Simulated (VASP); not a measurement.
Here is a VASP 6.6.1 calculation.

INCAR

```
SYSTEM = Hf2S
PREC = Accurate
ENCUT = 900
EDIFF = 1E-8
ISMEAR = 0
SIGMA = 0.05
LREAL = .FALSE.
LASPH = .TRUE.
NELM = 100
ALGO = Normal
ISIF = 2
LWAVE = .FALSE.
LCHARG = .FALSE.
GGA = PE
ADDGRID = .FALSE.
```

The input KPOINTS:

```
Automatic mesh
0
G
  13 13 4
  0 0 0
```

The input POSCAR:

```
Hf2S
1.0
    3.3742737662      0.0000000000      0.0000000000
   -1.6871368831      2.9222068008      0.0000000000
    0.0000000000      0.0000000000     11.7174070300
Hf S
4 2
Direct
    0.3333333333      0.6666666667      0.1001883600
    0.6666666667      0.3333333333      0.6001883600
    0.3333333333      0.6666666667      0.3998116400
    0.6666666667      0.3333333333      0.8998116400
    0.0000000000      0.0000000000      0.2500000000
    0.0000000000      0.0000000000      0.7500000000
```

Potentials or basis: VASP PAW PBE potentials, release 64 (Hf_pv, S).

The run is started by

```console
$ cat potpaw_PBE.64/Hf_pv/POTCAR potpaw_PBE.64/S/POTCAR > POTCAR
$ mpirun -np 1 vasp_std > vasp.out
```

(1) Estimate the band gap on the k mesh.

(2) What does it give for the largest force?

Results:

(1) none (metal or under the smearing width).

(2) 0.116 eV/Å.

The PBE single point behind this (6 atoms in its input) took 4.5 min of wall time on one MPI rank of Intel Xeon 6975P-C (Granite Rapids). The host was shared with other jobs, which can slow a run.
